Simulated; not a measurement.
# GeSe2: the cost of one run

Method: DFT PBEsol, scalar-relativistic, plane waves, PAW.

1 further run of the same task is left out (set aside as unsound or not needed). Runs told in other sessions of the task aren't counted.

**1. Starting point**

It takes space group I-42d (No. 122, tetragonal). The conventional cell has a = 5.500 Å, b = 5.500 Å, c = 8.608 Å, α = 90.00°, β = 90.00°, γ = 90.00°. Si (site symmetry -4) has 4 S at 2.14 Å in its first shell of neighbours. S (site symmetry 2) is surrounded by 2 Si at 2.14 Å.

Structure file:

```xyz
6
Lattice="-2.7500 2.7500 4.3042 2.7500 -2.7500 4.3042 2.7500 2.7500 -4.3042" Properties=species:S:1:pos:R:3 pbc="T T T"
Si    0.0000    0.0000    0.0000
Si    0.0000    2.7500    2.1521
S     1.2391    1.3750    1.0760
S    -1.3750    1.5109    3.2281
S     1.5109    1.3750    5.3802
S     4.1250    1.2391   -1.0760
```

This cell was relaxed beforehand with the same method: volume 21.70 Å³/atom, gap on the mesh 2.90 eV.

**2. S → Se, Si → Ge: the starting cell**

GeSe2 starts from the relaxed positions of SiS2, with all lengths scaled by 1.078, a guess from tabulated radii.

**3. A first look at the start (GeSe2)**

File input.yaml:

```yaml
crystal:
  lattice:
    - [-2.964640325, 2.964640325, 4.6400990814]
    - [2.964640325, -2.964640325, 4.6400990814]
    - [2.964640325, 2.964640325, -4.6400990814]
  atoms:
    - { symbol: Ge, position: [0.0, 0.0, 0.0] }
    - { symbol: Ge, position: [0.75, 0.25, 0.5] }
    - { symbol: Se, position: [0.375, 0.3502909784, 0.4752909784] }
    - { symbol: Se, position: [0.6497090216, 0.125, 0.0247090216] }
    - { symbol: Se, position: [0.875, 0.8997090216, 0.5247090216] }
    - { symbol: Se, position: [0.1002909784, 0.625, 0.9752909784] }
basis:
  ecutwfc: 420
kpoints:
  mp_grid: { grid: [4, 4, 4] }
hamiltonian:
  xc: pbesol
scf:
  occupations: { method: gaussian, width: 0.1 }
output:
  forces: true
  stress: true
  eigenvalues: true
```

On the command line:

```console
> dft run input.yaml --threads 1 --pin off --max-ram 2560MiB --backend cpu --events-out ev --progress --plain --runs-dir out
```

What time and memory should one allow on 1 thread of Intel Xeon Platinum 8488C (Sapphire Rapids), shared host?

About 5.9 s, with a peak of 0.48 GiB.
